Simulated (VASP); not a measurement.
# ZnGeP2 (I-42d) in VASP: single point with HSE06

Aim: the single point of ZnGeP2 with HSE06.

Everything below comes from runs of VASP 6.6.1. Logs are shortened: lines on timing, memory, paths and dates and some standing lists are left out, and cuts for length are marked.

## (1) The cell of the first run

It takes space group I-42d (No. 122, tetragonal). The conventional cell has a = 5.423 Å, b = 5.423 Å, c = 10.712 Å, α = 90.00°, β = 90.00°, γ = 90.00°. Within 3.1 Å of Zn (site symmetry -4) lie 4 P at 2.37 Å. Ge (site symmetry -4) has 4 P at 2.31 Å within 3.1 Å. Within 3.1 Å of P (site symmetry 2) lie 2 Ge at 2.31 Å and 2 Zn at 2.37 Å.

## (2) Single point, HSE06

Contents of POSCAR:

```
ZnGeP2
1.0
    5.4230173300      5.4230173300      0.0000000000
   -5.4230173300      5.4230173300      0.0000000000
    0.0000000000      0.0000000000     10.7118055100
Zn Ge P
8 8 16
Direct
    0.2500000000      0.2500000000      0.2500000000
    0.2500000000      0.7500000000      0.7500000000
    0.7500000000      0.2500000000      0.7500000000
    0.7500000000      0.7500000000      0.2500000000
    0.0000000000      0.0000000000      0.0000000000
    0.0000000000      0.5000000000      0.5000000000
    0.5000000000      0.0000000000      0.5000000000
    0.5000000000      0.5000000000      0.0000000000
    0.2500000000      0.2500000000      0.7500000000
    0.2500000000      0.7500000000      0.2500000000
    0.7500000000      0.2500000000      0.2500000000
    0.7500000000      0.7500000000      0.7500000000
    0.0000000000      0.0000000000      0.5000000000
    0.0000000000      0.5000000000      0.0000000000
    0.5000000000      0.0000000000      0.0000000000
    0.5000000000      0.5000000000      0.5000000000
    0.0045926450      0.2545926450      0.8750000000
    0.0045926450      0.7545926450      0.3750000000
    0.5045926450      0.2545926450      0.3750000000
    0.5045926450      0.7545926450      0.8750000000
    0.2454073550      0.0045926450      0.6250000000
    0.2454073550      0.5045926450      0.1250000000
    0.7454073550      0.0045926450      0.1250000000
    0.7454073550      0.5045926450      0.6250000000
    0.2545926450      0.4954073550      0.6250000000
    0.2545926450      0.9954073550      0.1250000000
    0.7545926450      0.4954073550      0.1250000000
    0.7545926450      0.9954073550      0.6250000000
    0.4954073550      0.2454073550      0.8750000000
    0.4954073550      0.7454073550      0.3750000000
    0.9954073550      0.2454073550      0.3750000000
    0.9954073550      0.7454073550      0.8750000000
```

Contents of INCAR.step1:

```
PREC = Accurate ; ENCUT = 410
EDIFF = 1E-5 ; ISMEAR = -1
SIGMA = 0.01 ; LREAL = Auto
LASPH = True ; NELM = 120
ALGO = Normal ; ISIF = 2
LWAVE = True ; LCHARG = False
GGA = PE ; NBANDS = 166
GGA_COMPAT = False ; LUSENCCL = False
```

Contents of INCAR.step2:

```
PREC = Accurate ; ENCUT = 410
EDIFF = 1E-6 ; ISMEAR = -1
SIGMA = 0.01 ; LREAL = Auto
LASPH = True ; NELM = 120
ALGO = Normal ; ISIF = 2
LWAVE = False ; LCHARG = False
GGA = PE ; LHFCALC = True
HFSCREEN = 0.2079 ; PRECFOCK = Fast
ISTART = 1 ; NBANDS = 166
GGA_COMPAT = False ; LUSENCCL = False
```

Contents of KPOINTS:

```
Automatic mesh
0
Gamma
  1 1 1
```

Potentials or basis: VASP PAW PBE potentials, release 64 (Zn, Ge_d, P).

Launch:

```console
$ cat potpaw_PBE.64/Zn/POTCAR potpaw_PBE.64/Ge_d/POTCAR potpaw_PBE.64/P/POTCAR > POTCAR
$ cp INCAR.step1 INCAR
$ mpirun -np 1 vasp_gam > vasp.out
$ cp INCAR.step2 INCAR
$ mpirun -np 1 vasp_gam > vasp.out
```

OUTCAR:

```text
PREC = Accurate
   ENCUT = 410
   EDIFF = 1E-6
   ISMEAR = -1
   LREAL = Auto
   LASPH = True
   NELM = 120
   ISIF = 2
   GGA = PE
   LHFCALC = True
   HFSCREEN = 0.2079
   PRECFOCK = Fast
   ISTART = 1

 ion  position               nearest neighbor table
   1  0.250  0.250  0.250-  19 2.37  22 2.37  26 2.37  31 2.37
   2  0.250  0.750  0.750-  20 2.37  21 2.37  25 2.37  32 2.37
   3  0.750  0.250  0.750-  17 2.37  24 2.37  28 2.37  29 2.37
   4  0.750  0.750  0.250-  18 2.37  23 2.37  27 2.37  30 2.37
   5  0.000  0.000  0.000-  17 2.37  23 2.37  26 2.37  32 2.37
   6  0.000  0.500  0.500-  18 2.37  24 2.37  25 2.37  31 2.37
[... 24 lines left out ...]
  31  0.995  0.245  0.375-  11 2.31  13 2.31   1 2.37   6 2.37
  32  0.995  0.745  0.875-  12 2.31  14 2.31   2 2.37   5 2.37

  LATTYP: Found a simple tetragonal cell.
 ALAT       =     7.6693046571
 C/A-ratio  =     1.3967114346

  Lattice vectors:

 A1 = (   5.4230173300,   5.4230173300,   0.0000000000)
 A2 = (  -5.4230173300,   5.4230173300,   0.0000000000)
 A3 = (   0.0000000000,   0.0000000000,  10.7118055100)

Analysis of symmetry for initial positions (statically):
=====================================================================
 Subroutine PRICEL returns following result:

  LATTYP: Found a body centered tetragonal cell.
 ALAT       =     5.4230173300
 C/A-ratio  =     1.9752482535

  Lattice vectors:

 A1 = (   2.7115086650,  -2.7115086650,  -5.3559027550)
 A2 = (  -2.7115086650,   2.7115086650,  -5.3559027550)
 A3 = (   2.7115086650,   2.7115086650,   5.3559027550)

   4 primitive cells build up your supercell.

 Routine SETGRP: Setting up the symmetry group for a
 simple tetragonal supercell.

 Subroutine GETGRP returns: Found  8 space group operations
 (whereof  4 operations were pure point group operations)
 out of a pool of 16 trial point group operations.

The static configuration has the point symmetry S_4 .
 The point group associated with its full space group is D_2d.

Analysis of symmetry for dynamics (positions and initial velocities):
=====================================================================
 Subroutine PRICEL returns following result:

  LATTYP: Found a body centered tetragonal cell.
 ALAT       =     5.4230173300
 C/A-ratio  =     1.9752482535

  Lattice vectors:

 A1 = (   2.7115086650,  -2.7115086650,  -5.3559027550)
 A2 = (  -2.7115086650,   2.7115086650,  -5.3559027550)
 A3 = (   2.7115086650,   2.7115086650,   5.3559027550)

   4 primitive cells build up your supercell.

 Routine SETGRP: Setting up the symmetry group for a
 simple tetragonal supercell.

 Subroutine GETGRP returns: Found  8 space group operations
 (whereof  4 operations were pure point group operations)
 out of a pool of 16 trial point group operations.

The dynamic configuration has the point symmetry S_4 .
 The point group associated with its full space group is D_2d.

 Subroutine INISYM returns: Found  8 space group operations
 (whereof  4 operations are pure point group operations),
 and found     4 'primitive' translations

----------------------------------------------------------------------------------------

                                     Primitive cell

  volume of cell :     157.5124

  direct lattice vectors                    reciprocal lattice vectors
     2.711508665 -2.711508665 -5.355902755     0.184399189 -0.000000000 -0.093354944
    -2.711508665  2.711508665 -5.355902755     0.000000000  0.184399189 -0.093354944
     2.711508665  2.711508665  5.355902755     0.184399189  0.184399189  0.000000000

  length of vectors
     6.587127811  6.587127811  6.587127811     0.206683832  0.206683832  0.260779835

  position of ions in fractional coordinates (direct lattice)
     0.750000000  0.250000000  0.500000000
     0.000000000  0.000000000  0.000000000
     0.250000000  0.750000000  0.500000000
     0.500000000  0.500000000  0.000000000
     0.875000000  0.384185290  0.009185290
     0.615814710  0.625000000  0.490814710
     0.134185290  0.125000000  0.509185290
     0.375000000  0.865814710  0.990814710

  ion indices of the primitive-cell ions
   primitive index   ion index
                 1           1
                 2           5
                 3           9
                 4          13
                 5          19
                 6          22
                 7          26
                 8          31

----------------------------------------------------------------------------------------

 KPOINTS: Automatic mesh

Automatic generation of k-mesh.
 Grid dimensions read from file:
 generate k-points for:    1    1    1

 Generating k-lattice:

  Cartesian coordinates                     Fractional coordinates (reciprocal lattice)
     0.092199595  0.092199595 -0.000000000     1.000000000  0.000000000  0.000000000
    -0.092199595  0.092199595  0.000000000     0.000000000  1.000000000  0.000000000
     0.000000000 -0.000000000  0.093354944     0.000000000  0.000000000  1.000000000

  Length of vectors
     0.130389917  0.130389917  0.093354944

  Shift w.r.t. Gamma in fractional coordinates (k-lattice)
     0.000000000  0.000000000  0.000000000

 Subroutine IBZKPT returns following result:
 ===========================================

 Found      1 irreducible k-points:

 Following reciprocal coordinates:
            Coordinates               Weight
  0.000000  0.000000  0.000000      1.000000
   k-points           NKPTS =      1   k-points in BZ     NKDIM =      1   number of bands    NBANDS=    166
   number of dos      NEDOS =    301   number of ions     NIONS =     32
   total plane-waves  NPLWV = 209952
   dimension x,y,z NGX =    54 NGY =   54 NGZ =   72
   dimension x,y,z NGXF=   108 NGYF=  108 NGZF=  144
   ions per type =               8   8  16
   NGX,Y,Z   is equivalent  to a cutoff of  11.71, 11.71, 11.17 a.u.
   NGXF,Y,Z  is equivalent  to a cutoff of  23.41, 23.41, 22.35 a.u.
 SYSTEM =  unknown system
   PREC   = accura    normal or accurate (medium, high low for compatibility)
   ISTART =      1    job   : 0-new  1-cont  2-samecut
   ICHARG =      0    charge: 1-file 2-atom 10-const
   ISPIN  =      1    spin polarized calculation?
   LNONCOLLINEAR =      F non collinear calculations
   LSORBIT =      F    spin-orbit coupling
   LASPH  =      T    aspherical Exc in radial PAW
   ENCUT  =  410.0 eV  30.13 Ry    5.49 a.u.  12.66 12.66 17.69*2*pi/ulx,y,z
   NELM   =    120;   NELMIN=  2; NELMDL=  0     # of ELM steps
   EDIFF  = 0.1E-05   stopping-criterion for ELM
   LREAL  =      T    real-space projection
   EDIFFG = 0.1E-04   stopping-criterion for IOM
   NSW    =      0    number of steps for IOM
   IBRION =     -1    ionic relax: 0-MD 1-quasi-New 2-CG
   NFREE  =      0    steps in history (QN), initial steepest desc. (CG)
   ISIF   =      2    stress and relaxation
   ISYM   =      3    0-nonsym 1-usesym 2-fastsym
   POTIM  = 0.5000    time-step for ionic-motion
   TEBEG  =    0.0;   TEEND  =   0.0 temperature during run
   PSTRESS=    0.0 pullay stress
   NELECT =     288.0000    total number of electrons
   NUPDOWN=      -1.0000    fix difference up-down
   EMIN   =  10.00;   EMAX   =-10.00  energy-range for DOS
   EFERMI =   0.00;   METHOD = LEGACY
   ISMEAR =    -1;   SIGMA  =   0.01  broadening in eV -4-tet -1-fermi 0-gaus
   EFERMI_NEDOS =   21; number of points for ismear=-14 and -15
   IALGO  =     38    algorithm
   IMIX   =      1    mixing-type and parameters
     AMIX     =   0.40;   BMIX     =  1.00
     AMIX_MAG =   1.60;   BMIX_MAG =  1.00
  volume/ion in A,a.u.               =      19.69       132.87
  Fermi-wavevector in a.u.,A,eV,Ry     =   1.261094  2.383122 21.638133  1.590358
  Thomas-Fermi vector in A             =   2.394570
   LORBIT       =      0    0 simple, 1 ext, 2 COOP (PROOUT), +10 PAW based schemes
   GGA     = PE    functional components
   LHFCALC =     T    Hartree Fock is set to
   PRECFOCK=fast      Normal, Fast or Accurate (Low or Medium for compatibility)
   ENCUT4O =  -1.0   cutoff for four orbital integrals eV
   NKREDX  =     1    reduce k-point grid by
   NKREDY  =     1    reduce k-point grid by
   NKREDZ  =     1    reduce k-point grid by
   AEXX    =    0.2500 exact exchange contribution
   HFSCREEN=    0.2079 screening length (either q_TF or 0.3 A-1)
   HFSCREENC=   0.2079 screening length for correlation (either q_TF or 0.3 A-1)
   ENCUTFOCK=  -1.0 apply spherical cutoff to Coloumb kernel
   IVDW    =     0    specifies the selected vdW correction
   LEPSILON=     F    determine dielectric tensor
   LRPA    =     F    only Hartree local field effects (RPA)
 non-spin polarized calculation
  energy-cutoff  :      410.00
  volume of cell :      630.05
 maximum number of plane-waves:      5934
 NGX is ok and might be reduce to    50
  NGX = 28; NGY = 28; NGZ = 36

 number of electron     287.9999983 magnetization

 Free energy of the ion-electron system (eV)
  ---------------------------------------------------
  ext. energy  EPLUGINS =         0.00000000
  ---------------------------------------------------
  free energy    TOTEN  =      -153.00134104 eV

  energy without entropy =     -153.00134104  energy(sigma->0) =     -153.00134104

 E-fermi :   4.3404     XC(G=0):  -8.1615

 val. band max:        4.0650213822   @ k =   0.0000   0.0000   0.0000
 cond. band min:       6.2229012865   @ k =   0.0000   0.0000   0.0000
 fundamental gap:      2.1578799043
 Fermi energy:         4.3404225656

 k-point     1 :       0.0000    0.0000    0.0000
  band No.  band energies     occupation
      1     -23.9116      2.00000
      2     -23.9116      2.00000
      3     -23.9098      2.00000
      4     -23.9098      2.00000
      5     -23.9055      2.00000
      6     -23.9054      2.00000
[... 148 lines left out ...]
    155       6.7419      0.00000
    156       7.4538      0.00000
 [bands above 156 left out]

------------------------ aborting loop because EDIFF is reached ----------------------------------------

  FORCE on cell =-STRESS in cart. coord.  units (eV):
  Direction    XX          YY          ZZ          XY          YZ          ZX
  --------------------------------------------------------------------------------------
  -------------------------------------------------------------------------------------
  Total       26.0420511     26.0420511     -1.3372091      0.0000000      0.0000000     -0.0000000
  in kB       66.2233446     66.2233446     -3.4004409      0.0000000      0.0000000     -0.0000000
  external PRESSURE =      43.0154161 kB  Pullay stress =       0.0000000 kB

 VOLUME and BASIS-vectors are now :
 -----------------------------------------------------------------------------
  energy-cutoff  :      410.00
  volume of cell :      630.05
      direct lattice vectors                 reciprocal lattice vectors
     5.423017330  5.423017330  0.000000000     0.092199595  0.092199595 -0.000000000
    -5.423017330  5.423017330  0.000000000    -0.092199595  0.092199595  0.000000000
     0.000000000  0.000000000 10.711805510     0.000000000 -0.000000000  0.093354944

 POSITION                                       TOTAL-FORCE (eV/Angst)
 -----------------------------------------------------------------------------------
      0.00000      2.71151      2.67795        -0.000000      0.000000      0.000000
     -2.71151      5.42302      8.03385        -0.000000      0.000000      0.000000
      2.71151      5.42302      8.03385        -0.000000      0.000000      0.000000
      0.00000      8.13453      2.67795        -0.000000      0.000000      0.000000
      0.00000      0.00000      0.00000        -0.000000      0.000000      0.000000
     -2.71151      2.71151      5.35590        -0.000000      0.000000      0.000000
[... 24 lines left out ...]
      4.06726      6.72896      4.01693        -0.000000     -0.302011     -0.000000
      1.35575      9.44047      9.37283        -0.000000     -0.302011     -0.000000
 -----------------------------------------------------------------------------------
    total drift:                               -0.000003     -0.000006     -0.000045

  FREE ENERGIE OF THE ION-ELECTRON SYSTEM (eV)
  ---------------------------------------------------
  free  energy   TOTEN  =      -153.0013410374 eV

  energy  without entropy=     -153.0013410374  energy(sigma->0) =     -153.00134104
```

It took 6 min on 1 × NVIDIA H100 80GB with 1 thread of AMD EPYC 7R13 (Zen 3), shared host; peak memory 1.4 GiB.

What came out:

| Quantity | Value |
| --- | --- |
| Free energy | -153.0013 eV |
| Pressure | 4.3 GPa |
| Largest force | 0.302 eV/Å |
| Band gap on the k mesh | 2.16 eV |

Forces on the atoms (eV/Å):
```
Zn   0.000  0.000  0.000
Zn   0.000  0.000  0.000
Zn   0.000  0.000  0.000
Zn   0.000  0.000  0.000
Zn   0.000  0.000  0.000
Zn   0.000  0.000  0.000
Zn   0.000  0.000  0.000
Zn   0.000  0.000  0.000
Ge   0.000  0.000  0.000
Ge   0.000  0.000  0.000
Ge   0.000  0.000  0.000
Ge   0.000  0.000  0.000
Ge   0.000  0.000  0.000
Ge   0.000  0.000  0.000
Ge   0.000  0.000  0.000
Ge   0.000  0.000  0.000
P    0.000  0.302  0.000
P    0.000  0.302  0.000
P    0.000  0.302  0.000
P    0.000  0.302  0.000
P   -0.302  0.000  0.000
P   -0.302  0.000  0.000
P   -0.302  0.000  0.000
P   -0.302  0.000  0.000
P    0.302  0.000  0.000
P    0.302  0.000  0.000
P    0.302  0.000  0.000
P    0.302  0.000  0.000
P    0.000 -0.302  0.000
P    0.000 -0.302  0.000
P    0.000 -0.302  0.000
P    0.000 -0.302  0.000
```

Levels at points of the mesh, in eV from the valence-band top:
```
           k point  band 141  band 142  band 143  band 144  band 145  band 146  band 147  band 148
(0.00, 0.00, 0.00)     -0.83     -0.12     -0.12      0.00      2.16      2.16      2.18      2.21
```

Caveat: the k points lie up to 0.82 Å⁻¹ apart; the PAW data sets were made with another functional, which shifts forces and pressure a little; an odd mesh through Γ misses points on the zone boundary, where band edges can lie.
